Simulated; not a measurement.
**SbPbClO$_{2}$: settings compared**

The input file (plane waves):

```yaml
crystal:
  lattice:
    - [5.568297, 0.0, 0.0]
    - [2.784149, -6.08458, 0.0]
    - [0.0, 0.0, -5.414257]
  atoms:
    - { symbol: Pb, position: [0.3812, 0.2376, 0.75] }
    - { symbol: Pb, position: [0.6188, 0.7624, 0.25] }
    - { symbol: Sb, position: [0.0795, 0.841, 0.75] }
    - { symbol: Sb, position: [0.9205, 0.159, 0.25] }
    - { symbol: O, position: [0.2183, 0.0, 0.0] }
    - { symbol: O, position: [0.7817, 0.0, 0.5] }
    - { symbol: O, position: [0.7817, 0.0, 0.0] }
    - { symbol: O, position: [0.2183, 0.0, 0.5] }
    - { symbol: Cl, position: [0.7458, 0.5084, 0.75] }
    - { symbol: Cl, position: [0.2542, 0.4916, 0.25] }
  symmetry: { tolerance: 0.0003 }
kpoints:
  mp_grid: { grid: [4, 4, 4], shift: [0, 0, 0] }
magnetization:
  spin_polarized: false
scf:
  occupations: { method: gaussian, width: 0.0364 }
hamiltonian:
  pseudopotentials: { kind: paw }
  xc: pbe
basis:
  ecutwfc: 420
output:
  forces: true
  stress: true
  eigenvalues: true
```

Run with:

```bash
dft run input.yaml --threads 1 --pin off --max-ram 2560MiB --backend cpu --events-out ev --progress --plain --runs-dir out
```

Origin of the cell: a database entry, scaled a little.

Output of this run (shortened):

```
SCF iter   1: F=—  HF=-41213.135407 eV  Δρ=1.28e-3  dr2=1.68e-3  defer=3
SCF iter   2: F=—  HF=-41213.136127 eV  Δρ=6.40e-4  dr2=2.82e-4  defer=31
SCF iter   3: F=—  HF=-41213.136668 eV  Δρ=2.50e-4  dr2=4.80e-5  defer=3
SCF iter   4: F=—  HF=-41213.136629 eV  Δρ=4.14e-5  dr2=3.20e-6  defer=3
SCF iter   5: F=—  HF=-41213.136631 eV  Δρ=1.36e-5  dr2=3.46e-7  defer=3
SCF iter   6: F=-41213.136631 eV  HF=-41213.136631 eV  Δρ=2.65e-6  dr2=1.99e-8
SCF 1 converged in 6 iterations: F = -41213.136631 eV  dr2 = 1.99e-8
SCF converged after 6 iterations
Free energy (F): -41213.136631 eV
Harris-Foulkes:  -41213.136631 eV  (|F-HF|=4.58e-9)
Internal energy: -41213.136631 eV  (E = F + TS)
E sigma→0 (E₀):  -41213.136631 eV
Fermi energy:    9.384842 eV
--- Per-component energies (eV) ---
  E_band       = -451.349433
  E_kinetic    = 2019.069771
  E_local      = -7923.976005  (includes V_loc(G=0)·N_el)
  E_nonlocal   = 1678.939198
  E_hartree    = 3323.017219
  E_xc         = -1232.641897
  E_vxc        = -1083.821385  (∫ρ·V_xc dr)
  E_paw        = -31909.020134  (= ΣΔE_a)
  E_vpaw       = -1787.607023  (= ΣTr[D̂ρ^β])
  E_aug_tail   = 0.009955  (compensation charges beyond the density's cutoff)
  E_ewald      = -7168.534738
  E_smearing   = -0.000000  (= −TS)
  Σ components = -41213.136631   (vs F -41213.136631, Δ=0.00e0)
--- Forces (eV/Å), atoms counted from 1 ---
  atom   1  Pb     0.000000    -0.267667    -0.000000
  atom   2  Pb    -0.000000     0.267667     0.000000
  atom   3  Sb    -0.000000     1.283648     0.000000
  atom   4  Sb     0.000000    -1.283648    -0.000000
  atom   5  O      1.304607     0.000000    -0.000000
  atom   6  O     -1.304607    -0.000000    -0.000000
  atom   7  O     -1.304607    -0.000000     0.000000
  atom   8  O      1.304607     0.000000     0.000000
  atom   9  Cl     0.000000    -0.087903    -0.000000
  atom  10  Cl    -0.000000     0.087903     0.000000
  max |Σ_I F_I| component: 0.00e0 eV/Å
--- Stress (GPa, compression-positive) ---
        8.823663       0.000000      -0.000000
        0.000000       5.014808       0.000000
       -0.000000       0.000000       6.926248
  P = ⅓ Tr σ = 6.9216 GPa (69.216 kbar)
```

The same input was run again with these changes:

1. `hamiltonian.xc` pbe → pbesol
2. `basis.ecutwfc` 420 → "29.4 Ry"; `scf.occupations.width` 0.0364 → default; `scf.occupations.method` gaussian → tetrahedron
3. `scf.lower_state_search` default → standard; `scf.occupations.width` 0.0364 → default; `scf.occupations.method` gaussian → tetrahedron_uncorrected
4. `scf.n_extra_bands` default → 0; `scf.occupations` { method: gaussian, width: 0.0364 } → { method: fermi_dirac, width: 0.3 }; `scf.max_iter` default → 100

```json
{"run": "base", "end": "converged", "SCF iterations": "6", "P (GPa)": "6.92", "max force component (eV/Å)": "1.305", "moment (μB)": "–", "ΔE(σ→0) (meV/atom)": "0"}
{"run": "1", "end": "converged", "SCF iterations": "7", "P (GPa)": "2.70", "max force component (eV/Å)": "1.181", "moment (μB)": "–", "ΔE(σ→0) (meV/atom)": "–"}
{"run": "2", "end": "converged", "SCF iterations": "7", "P (GPa)": "6.91", "max force component (eV/Å)": "1.301", "moment (μB)": "–", "ΔE(σ→0) (meV/atom)": "3.41"}
{"run": "3", "end": "converged", "SCF iterations": "7", "P (GPa)": "6.92", "max force component (eV/Å)": "1.305", "moment (μB)": "–", "ΔE(σ→0) (meV/atom)": "0.00"}
{"run": "4", "end": "input refused", "SCF iterations": "0", "P (GPa)": "–", "max force component (eV/Å)": "–", "moment (μB)": "–", "ΔE(σ→0) (meV/atom)": "–"}
```

Energies are compared only where functional, datasets, charge and starting cell are the same.

Caveats of the base run: no spin-orbit coupling, though heavy elements are present.

Run 2: forces and stress under tetrahedra may miss the slope of the energy; the cutoff lies below the datasets' advice.

The base run ran for 21 s on 1 thread of Arm Neoverse N1 (shared host), peak memory 0.52 GiB, from the program's own first density.
